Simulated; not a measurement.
**Y: the effect of target pressure**

The system is Y.

```
Y
1.0
     3.64740    0.00000    0.00000
    -1.82370    3.15874    0.00000
     0.00000    0.00000    5.73060
Y
2
Direct
  0.66667 0.33333 0.75000
  0.33333 0.66667 0.25000
```

Alike in all runs:

| Property | Result |
| --- | --- |
| Program | unnamed code |
| Task | relaxation of cell and atoms |
| Functional | r2SCAN |
| Potentials or basis | built-in PAW |
| Cutoff | 500 eV (not typed: the program's choice for these potentials) |
| k mesh | 8 × 8 × 5 |
| Occupations | fermi-dirac, width 0.05 eV |
| Spin | no spin polarisation |

Each run relaxes the cell or the atoms first.

| target pressure | relaxed volume (Å³/atom) |
| --- | --- |
| 0 GPa | 33.57 |
| 2 GPa | 32.04 |
| 5 GPa | 30.17 |
| 10 GPa | 27.65 |
| 20 GPa | 24.24 |
| 30 GPa | ? |

Q: What does the run with target pressure 30 GPa give?

A: Relaxed volume 21.99 Å³/atom.

Worked out: In Murnaghan's law V^(-B') rises as a straight line in P. The other rows fit best with B' = 2.3, V0 = 33.55 Å³/atom and B0 = 41 GPa, which gives 21.89 Å³/atom at 30 GPa, against the run's 21.99.

Caveats: the plane-wave basis is chosen anew once the cell has moved, so the energies of steps on either side of that aren't comparable; the PAW data sets come from PBE, with cores solved anew for the run's functional, which leaves a small shift of forces and pressure; the volume moved by over 15 % (some runs).

Cost: 6 timed runs behind this (r2SCAN cell relaxation; inputs of 2 atoms) took 7.7 to 13 s of wall time each (median 10 s), on 2 threads of Arm Neoverse V2. Launch command: `dft run input.yaml --threads 2 --pin off --max-ram 5632MiB --backend cpu --events-out ev --progress --plain --runs-dir out`. The hosts were shared, and the program was a development build.
